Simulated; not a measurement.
Write the native input for the program that does the following.

```yaml
Task: single point
Functional: PBE
Potentials_or_basis: built-in PAW
Cutoff: "420 eV (not typed: the program's choice for these potentials)"
k_mesh: 10 × 10 × 10
Occupations: gaussian, width 0.011 eV
Spin: no spin polarisation
```

Crystal: NbC (Niobocarbide).

```xyz
2
Lattice="0.0000 2.2346 2.2346 2.2346 0.0000 2.2346 2.2346 2.2346 0.0000" Properties=species:S:1:pos:R:3 pbc="T T T"
Nb    0.0000    0.0000    0.0000
C     2.2346    2.2346    2.2346
```

The input as run:

input.yaml

```yaml
crystal:
  lattice:
    - [0.0, 2.23455, 2.23455]
    - [2.23455, 0.0, 2.23455]
    - [2.23455, 2.23455, 0.0]
  atoms:
    - { symbol: Nb, position: [0.0, 0.0, 0.0] }
    - { symbol: C, position: [0.5, 0.5, 0.5] }
hamiltonian:
  xc: pbe
  pseudopotentials: { kind: paw }
kpoints:
  mp_grid: { grid: [10, 10, 10] }
scf:
  occupations: { method: gaussian, width: 0.011 }
output:
  forces: true
  stress: true
  eigenvalues: true
```

Potentials or basis: built-in PAW.

Launch:

```sh
$ dft run input.yaml --threads 2 --pin off --max-ram 5632MiB --backend cpu --events-out ev --progress --plain --runs-dir out
```

It gave:

| Property | Result |
| --- | --- |
| Pressure | 3.2 GPa |
| Band gap on the k mesh | none (metal or under the smearing width) |

It took 0.5 s on 2 threads of Arm Neoverse V2, with other jobs on the host, peak memory 0.27 GiB.
